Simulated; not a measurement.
Write the native input for the program that does the following.

* Task: relaxation of the atoms
* Functional: PBE
* Potentials or basis: built-in PAW
* Cutoff: 420 eV (not typed: the program's choice for these potentials)
* k mesh: 5 × 5 × 5
* Occupations: fermi-dirac, width 0.05 eV
* Spin: no spin polarisation

Crystal: AlPt.

```
Pt Al
1.0
     4.87893    0.09758    0.00000
     0.09758    4.87893    0.00000
     0.00000    0.00000    4.87893
Pt Al
4 4
Cartesian
  4.1863 3.2785 1.6829
  3.2297 1.7468 4.1224
  1.7654 4.1560 3.1960
  0.7717 0.7717 0.7565
  0.7945 1.6937 3.2004
  1.7425 3.2340 0.7610
  3.2156 0.8250 1.6785
  4.2003 4.2003 4.1180
```

The cell comes from a database or a generator and needn't be the stable form of this composition.

The cell isn't the ideal one: strained by +4 %.

One way to write it, as run:

input.yaml

```yaml
crystal:
  lattice:
    - [4.87893207, 0.0975786414, 0.0]
    - [0.0975786414, 4.87893207, 0.0]
    - [0.0, 0.0, 4.87893207]
  atoms:
    - { symbol: Pt, position: [0.84493694, 0.65506306, 0.34493694] }
    - { symbol: Pt, position: [0.65506306, 0.34493694, 0.84493694] }
    - { symbol: Pt, position: [0.34493694, 0.84493694, 0.65506306] }
    - { symbol: Pt, position: [0.15506306, 0.15506306, 0.15506306] }
    - { symbol: Al, position: [0.1559679, 0.3440321, 0.6559679] }
    - { symbol: Al, position: [0.3440321, 0.6559679, 0.1559679] }
    - { symbol: Al, position: [0.6559679, 0.1559679, 0.3440321] }
    - { symbol: Al, position: [0.8440321, 0.8440321, 0.8440321] }
hamiltonian:
  xc: pbe
  pseudopotentials: { kind: paw }
kpoints:
  mp_grid: { grid: [5, 5, 5] }
scf:
  occupations: { method: fermi_dirac, width: 0.05 }
output:
  forces: true
  stress: true
  eigenvalues: true
relax:
  f_tol: 0.01
  max_steps: 40
```

Potentials or basis: built-in PAW.

Run with:

```sh
$ dft run input.yaml --threads 4 --pin off --max-ram 11264MiB --backend cpu --events-out ev --progress --plain --runs-dir out
```

Results of the run:

```
Energy gained by relaxing    : 0.5 meV/atom
Ionic steps                  : 3
Pressure after relaxing      : 4.8 GPa
Largest force after relaxing : 0.009 eV/Å
Band gap on the k mesh       : none (metal or under the smearing width)
```

Caveat: the thresholds are loose for stress.

Wall time 14 s on 4 threads of Arm Neoverse V2 (shared host), peak memory 0.52 GiB.
